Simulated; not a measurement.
MnSe:

```
Se Mn
1.0
     0.00000    2.73429    2.73429
     2.73429    0.00000    2.73429
     2.73429    2.73429    0.00000
Se Mn
1 1
Direct
  0.50000 0.50000 0.50000
  0.00000 0.00000 0.00000
```

The cell is a database's computed one.

Base run:

| Quantity | Value |
| --- | --- |
| Program | unnamed code |
| Functional | PBEsol |
| Potentials or basis | all-electron LAPW, scalar-relativistic |
| Cutoff | 232 eV (chosen from the basis error) |
| Basis error allowed | 0.001 eV/atom |
| k mesh | 8 × 8 × 8 |
| Occupations | fermi-dirac, width 0.05 eV |
| Spin | collinear spin, ferromagnetic start |
| Starting moments | [0.0, 4.0] μB |

Its results: pressure -6.2 GPa; net moment 4.69 μB per cell; site moments Se +0.12; Mn +4.40 μB.

**Question.** The run is repeated on the same cell with these changes: functional from PBEsol to r2SCAN. What comes out?

**Answer.** Pressure 0.0 GPa; net moment 4.99 μB per cell; site moments Se +0.16; Mn +4.66 μB.

Caveats: a cell with one magnetic atom can't hold antiferromagnetic order, which such compounds often take.

Wall times with 2 atoms in the input: PBEsol single point, 8.7 s on 2 threads of Arm Neoverse V2; r2SCAN band structure, 15 s on 2 threads of Intel Xeon 6975P-C (Granite Rapids). This isn't a like-for-like benchmark. The hosts were shared, so the times are rough. The program was a development build.
